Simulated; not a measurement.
## KNbO$_{3}$: stationary points along a deformation path

The calculation used DFT PBE, scalar-relativistic, plane waves, PAW. Settings: plane waves to 420 eV, k-mesh 8×8×8 (Γ-centred), Gaussian smearing 0.05 eV. No spin polarisation. Energies are free energies at this smearing, counted from the undisturbed cell; pressure is positive in compression.

The undisturbed cell (as given, not relaxed at this level; it stands at 3.3 GPa, and it needn't be the usual structure):

```
CELL_PARAMETERS angstrom
3.99600 0.00000 0.00000
0.00000 3.99600 0.00000
0.00000 0.00000 4.06300
ATOMIC_POSITIONS crystal
K 0.00000 0.00000 0.01800
Nb 0.50000 0.50000 0.50000
O 0.50000 0.50000 0.04400
O 0.50000 0.00000 0.54000
O 0.00000 0.50000 0.54000
```

At fixed volume and fractional coordinates, lengths along (0.000, 0.000, 1.000) are scaled against those across it; ρ is that ratio over its starting value. V = 12.976 Å³/atom. Δσ is the stress along the axis less the mean stress across it (compression positive).

| ρ | ΔE (meV/atom) | Δσ (GPa) | space group |
| --- | --- | --- | --- |
| 0.850 | 293.3 | 70.25 | P4mm |
| 0.920 | 76.9 | 32.77 | P4mm |
| 0.960 | 20.8 | 16.43 | P4mm |
| 1.000 | 0.0 | 2.69 | P4mm |
| 1.050 | 12.4 | -11.81 | P4mm |
| 1.100 | 57.9 | -24.26 | P4mm |
| 1.200 | 222.7 | -45.60 | P4mm |

**Question.** How does the stress give the slope of the energy, and where is the energy stationary?

**Answer.** Along the path d ln(length) is 2/3 d ln ρ on the axis and −1/3 d ln ρ across it, so dE/d ln ρ = −(2/3) V Δσ: the energy falls with ρ where Δσ is positive. Δσ vanishes or changes sign between ρ = 1.000 and 1.050, a minimum (near 1.01 by linear interpolation). Pairs of stationary points between two samples would go unseen, and could change a minimum read from distant neighbours into a maximum.

**Question.** Integrate that slope from ρ = 1 to 0.850 by the trapezoid rule.

**Answer.** With V/N in Å³ and 1 eV/Å³ = 160.2 GPa the slopes at ρ = 1.000, 0.960, 0.920, 0.850 are -145, -887, -1769, -3793 meV/atom per unit of ln ρ. The steps add 21.1 + 56.5 + 220.1 = 297.7 meV/atom, against 293.3 from the energies; the trapezoid rule misses the curvature of the slope within each step.

Forces appear on the atoms along this scan, and letting them relax would lower the energy and soften the response.

Time and hardware: 7 of the runs behind this (PBE single point; inputs of 5 atoms) needed 6.2 to 7.7 s of wall time each (median 6.8 s), on one thread (processor not recorded). The program was a development build.
